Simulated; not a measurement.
A relaxation computed with an electronic-structure code, from input to last step.

```yaml
crystal:
  lattice:
    - [3.48734955, 0.0, 0.0]
    - [0.0, 3.48734955, 0.0]
    - [0.0, 0.0, 11.38042621]
  atoms:
    - { symbol: Ge, position: [0.0, 0.0, 0.5] }
    - { symbol: Ge, position: [0.5, 0.5, 0.0] }
    - { symbol: S, position: [0.0, 0.5, 0.87654366] }
    - { symbol: S, position: [0.0, 0.5, 0.37654366] }
    - { symbol: S, position: [0.5, 0.0, 0.62345634] }
    - { symbol: S, position: [0.5, 0.0, 0.12345634] }
basis:
  ecutwfc: 420
kpoints:
  mp_grid: { grid: [8, 8, 4] }
hamiltonian:
  xc: pbe
  dispersion: d3bj
scf:
  occupations: { method: gaussian, width: 0.02 }
output:
  forces: true
  stress: true
  eigenvalues: true
  write_density: true
  write_potential: true
  elf: true
  volumetric_format: npy
relax:
  adjacent_minimum: "off"
  f_tol: 0.005
  max_steps: 80
  cell: { stress_tol: 0.05 }
```

```bash
dft run input.yaml --threads 1 --pin off --max-ram 2560MiB --backend cpu --events-out ev --progress --plain --runs-dir out
```

Theory: DFT PBE+D3(BJ), scalar-relativistic, plane waves, PAW.

Of 6 frames 6 are shown, positions in Å and forces in eV/Å; the SCF threshold varies from step to step. Steps run on the plane waves of an earlier cell, with a Pulay correction in the pressure. The basis is chosen afresh for the last frame, the zero of the energies, and at times for earlier ones too; energy and pressure step there, also at an unchanged geometry.

```xyz
6
Lattice="3.4874 0.0000 0.0000 0.0000 3.4874 0.0000 0.0000 0.0000 11.3804" Properties=species:S:1:pos:R:3:forces:R:3 pbc="T T T" step=1 free_energy_over_end_meV_per_atom=6.12 pressure_GPa=0.46
Ge    0.0000    0.0000    5.6902    0.0000    0.0000    0.0000
Ge    1.7437    1.7437    0.0000    0.0000    0.0000    0.0000
S     0.0000    1.7437    9.9754    0.0000    0.0000   -0.3201
S     0.0000    1.7437    4.2852    0.0000    0.0000   -0.3201
S     1.7437    0.0000    7.0952    0.0000    0.0000    0.3201
S     1.7437    0.0000    1.4050    0.0000    0.0000    0.3201
6
Lattice="3.4383 0.0000 0.0000 0.0000 3.4383 0.0000 0.0000 0.0000 11.0195" Properties=species:S:1:pos:R:3:forces:R:3 pbc="T T T" step=2 free_energy_over_end_meV_per_atom=3.91 pressure_GPa=0.62
Ge    0.0000    0.0000    5.5097    0.0000    0.0000    0.0000
Ge    1.7191    1.7191    0.0000    0.0000    0.0000    0.0000
S     0.0000    1.7191    9.5713    0.0000    0.0000    0.1585
S     0.0000    1.7191    4.0615    0.0000    0.0000    0.1585
S     1.7191    0.0000    6.9579    0.0000    0.0000   -0.1585
S     1.7191    0.0000    1.4482    0.0000    0.0000   -0.1585
6
Lattice="3.4763 0.0000 0.0000 0.0000 3.4763 0.0000 0.0000 0.0000 11.0039" Properties=species:S:1:pos:R:3:forces:R:3 pbc="T T T" step=3 free_energy_over_end_meV_per_atom=0.32 pressure_GPa=0.00
Ge    0.0000    0.0000    5.5020    0.0000    0.0000    0.0000
Ge    1.7381    1.7381    0.0000    0.0000    0.0000    0.0000
S     0.0000    1.7381    9.5750    0.0000    0.0000    0.0142
S     0.0000    1.7381    4.0730    0.0000    0.0000    0.0142
S     1.7381    0.0000    6.9309    0.0000    0.0000   -0.0142
S     1.7381    0.0000    1.4289    0.0000    0.0000   -0.0142
6
Lattice="3.4844 0.0000 0.0000 0.0000 3.4844 0.0000 0.0000 0.0000 10.8947" Properties=species:S:1:pos:R:3:forces:R:3 pbc="T T T" step=4 free_energy_over_end_meV_per_atom=-0.06 pressure_GPa=-0.04
Ge    0.0000    0.0000    5.4473    0.0000    0.0000    0.0000
Ge    1.7422    1.7422    0.0000    0.0000    0.0000    0.0000
S     0.0000    1.7422    9.4696    0.0000    0.0000    0.0020
S     0.0000    1.7422    4.0222    0.0000    0.0000    0.0020
S     1.7422    0.0000    6.8724    0.0000    0.0000   -0.0020
S     1.7422    0.0000    1.4251    0.0000    0.0000   -0.0020
6
Lattice="3.4858 0.0000 0.0000 0.0000 3.4858 0.0000 0.0000 0.0000 10.8433" Properties=species:S:1:pos:R:3:forces:R:3 pbc="T T T" step=5 free_energy_over_end_meV_per_atom=-0.11 pressure_GPa=0.01
Ge    0.0000    0.0000    5.4216    0.0000    0.0000    0.0000
Ge    1.7429    1.7429    0.0000    0.0000    0.0000    0.0000
S     0.0000    1.7429    9.4191    0.0000    0.0000    0.0008
S     0.0000    1.7429    3.9975    0.0000    0.0000    0.0008
S     1.7429    0.0000    6.8458    0.0000    0.0000   -0.0008
S     1.7429    0.0000    1.4242    0.0000    0.0000   -0.0008
6
Lattice="3.4858 0.0000 0.0000 0.0000 3.4858 0.0000 0.0000 0.0000 10.8433" Properties=species:S:1:pos:R:3:forces:R:3 pbc="T T T" step=6 free_energy_over_end_meV_per_atom=0.00 pressure_GPa=0.01
Ge    0.0000    0.0000    5.4216    0.0000    0.0000    0.0000
Ge    1.7429    1.7429    0.0000    0.0000    0.0000    0.0000
S     0.0000    1.7429    9.4191    0.0000    0.0000    0.0007
S     0.0000    1.7429    3.9975    0.0000    0.0000    0.0007
S     1.7429    0.0000    6.8458    0.0000    0.0000   -0.0007
S     1.7429    0.0000    1.4242    0.0000    0.0000   -0.0007
```

Time: 62 s on 1 thread of Intel(R) Xeon(R) Platinum 8488C (Sapphire Rapids) (shared host), peak memory 0.53 GiB.